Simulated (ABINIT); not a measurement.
Runs of ABINIT 10.8.3 (patched build) on ZrO2. The structure is tetragonal, space group P4_2/nmc (No. 137). Conventional cell: a = 3.596 Å, b = 3.596 Å, c = 5.177 Å, α = 90.00°, β = 90.00°, γ = 90.00°. Zr (site symmetry -4m2) is surrounded by 8 O at 2.08 to 2.37 Å. Around O (site symmetry 2mm) lie 4 Zr at 2.08 to 2.37 Å. 

| task | level | potentials or basis | k mesh | cutoff (eV) | fine-grid cutoff | mesh quality | gap on the mesh (eV) | pressure (GPa) | largest force (eV/Å) |
| --- | --- | --- | --- | --- | --- | --- | --- | --- | --- |
| single point | PBEsol | JTH PAW PBE v2.0 | 4 × 4 × 3 | 626 | 1224.51 eV | coarse | 3.95 | -2.5 | 0.06 |
| single point | PBEsol | JTH PAW PBE v2.0 | 3 × 3 × 2 | 626 | 1224.51 eV | coarse | 3.94 | -2.3 | 0.07 |
| single point | PBE | JTH PAW PBE v2.0 | 9 × 9 × 6 | 626 | 1224.51 eV | not flagged | 4.01 | 4.6 | 0.05 |
| single point | PBE | JTH PAW PBE v2.0 | 6 × 6 × 4 | 626 | 1224.51 eV | not flagged | 4.02 | 4.6 | 0.05 |
| band structure | LDA-PZ | JTH PAW LDA v2.0 | 7 × 7 × 5 | 626 | 1224.51 eV | not flagged | 3.90 | -8.0 | (b) |
| single point | PBE | JTH PAW PBE v2.0 | 4 × 4 × 3 | 626 | 1224.51 eV | coarse | 4.02 | 4.6 | 0.05 |
| band structure | WC | JTH PAW PBE v2.0 | 7 × 7 × 5 | 626 | 1224.51 eV | not flagged | 3.96 | -2.2 | 0.05 |
| single point | r2SCAN | JTH PAW PBE v2.0 | 3 × 3 × 2 | 762 | 1360.57 eV | coarse | (c) | (a) | 0.07 |

Alike in all rows: no spin polarisation; cell as given; smearing fermi-dirac 0.05 eV.

Question: Fill in the values left out.

Answer: (a) 0.6; (b) 0.08; (c) 4.56.

Caveats: some runs use coarse meshes; an odd mesh through Γ misses points on the zone boundary, where band edges often lie (some runs); the PAW data sets were made with another functional, which shifts forces and pressure a little (some runs).

A k mesh can miss the band edges, and the runs leave out spin-orbit coupling on Zr.

Wall time of the runs with 6 atoms in the input: PBEsol single point (2 runs), 27 to 40 s each; PBE single point (3 runs), 30 s to 2.1 min each; r2SCAN single point, 69 s; WC band structure, 3.5 min; LDA-PZ band structure, 4.1 min. They ran on one thread of Arm Neoverse V2. Launch command: `abinit run.abi > log 2>&1`. This isn't a like-for-like benchmark. The hosts were shared with other jobs.
